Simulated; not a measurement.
C2H2 on the (001) surface of PtSe₂, space group P-3m1 (No. 164) (top face towards +c; held atoms: 1, 2, 3, 4), one molecule per 49.3 Å². Starting structure (random tilt, lowest atom H over a bridge Se-Se site; the molecule's atoms stand last):

```
CELL_PARAMETERS angstrom
7.54340 0.00000 0.00000
-3.77170 6.53278 0.00000
0.00000 0.00000 21.03231
ATOMIC_POSITIONS crystal
Se 0.33333 0.16667 0.38037
Se 0.33333 0.66667 0.38037
Se 0.83333 0.16667 0.38037
Se 0.83333 0.66667 0.38037
Pt 0.00000 0.00000 0.44159
Pt 0.00000 0.50000 0.44159
Pt 0.50000 0.00000 0.44159
Pt 0.50000 0.50000 0.44159
Se 0.16667 0.33333 0.50281
Se 0.16667 0.83333 0.50281
Se 0.66667 0.33333 0.50281
Se 0.66667 0.83333 0.50281
C 0.96023 0.14976 0.59701
C 0.93704 0.98128 0.58887
H 0.98060 0.29771 0.60415
H 0.91667 0.83333 0.58173
```

Level of theory: DFT PBE+D3(BJ), scalar-relativistic, plane waves, PAW. Settings: cutoff 420 eV, Γ-centred mesh 3×3×1 on the computed 16-atom cell, Gaussian smearing of 0.10 eV; no spin polarisation. The cell repeats along c with a dipole correction in the vacuum.

E_ads is per molecule, from the clean relaxed slab and the free relaxed molecule; negative means bound; no zero-point or thermal terms, forces under 0.04 eV/Å, and the free molecule is spin-polarised where open-shell. Heights count from the highest slab atom.

(1) What does it relax to?

Each end is the local minimum that its start leads to.

## Answers

(1) E_ads = -0.19 eV; the molecule stays whole. Final structure after 28 steps:

```yaml
crystal:
  lattice:
    - [7.54340, 0.00000, 0.00000]
    - [-3.77170, 6.53278, 0.00000]
    - [0.00000, 0.00000, 21.03231]
  atoms:
    - { symbol: Se, position: [0.33333, 0.16667, 0.38037] }
    - { symbol: Se, position: [0.33333, 0.66667, 0.38037] }
    - { symbol: Se, position: [0.83333, 0.16667, 0.38037] }
    - { symbol: Se, position: [0.83333, 0.66667, 0.38037] }
    - { symbol: Pt, position: [0.99985, 0.00006, 0.44177] }
    - { symbol: Pt, position: [0.00013, 0.49995, 0.44166] }
    - { symbol: Pt, position: [0.50008, 0.99984, 0.44166] }
    - { symbol: Pt, position: [0.49992, 0.50017, 0.44133] }
    - { symbol: Se, position: [0.16795, 0.33421, 0.50269] }
    - { symbol: Se, position: [0.16664, 0.83336, 0.50286] }
    - { symbol: Se, position: [0.66649, 0.33350, 0.50281] }
    - { symbol: Se, position: [0.66579, 0.83206, 0.50274] }
    - { symbol: C, position: [0.87281, 0.12552, 0.65169] }
    - { symbol: C, position: [0.96650, 0.03458, 0.65030] }
    - { symbol: H, position: [0.79088, 0.20746, 0.65208] }
    - { symbol: H, position: [0.04833, 0.95267, 0.64824] }
```

Wall-clock times, where recorded: PBE+D3(BJ) single point (3 runs, 4 to 16 atoms), 3.6 to 23 s each on 4 threads; PBE+D3(BJ) cell relaxation (3 atoms), 1.7 min on one thread; PBE+D3(BJ) relaxation (4 runs, 12 to 16 atoms), 38 s to 12 min each on 4 threads. They ran on AMD EPYC 7R43 (Zen 3). Launch command of the longest: `dft run input.yaml --threads 4 --pin off --max-ram 10240MiB --backend cpu --events-out ev --progress --plain --runs-dir out`. This isn't a like-for-like benchmark. The hosts were shared with other jobs. The program was a development build.
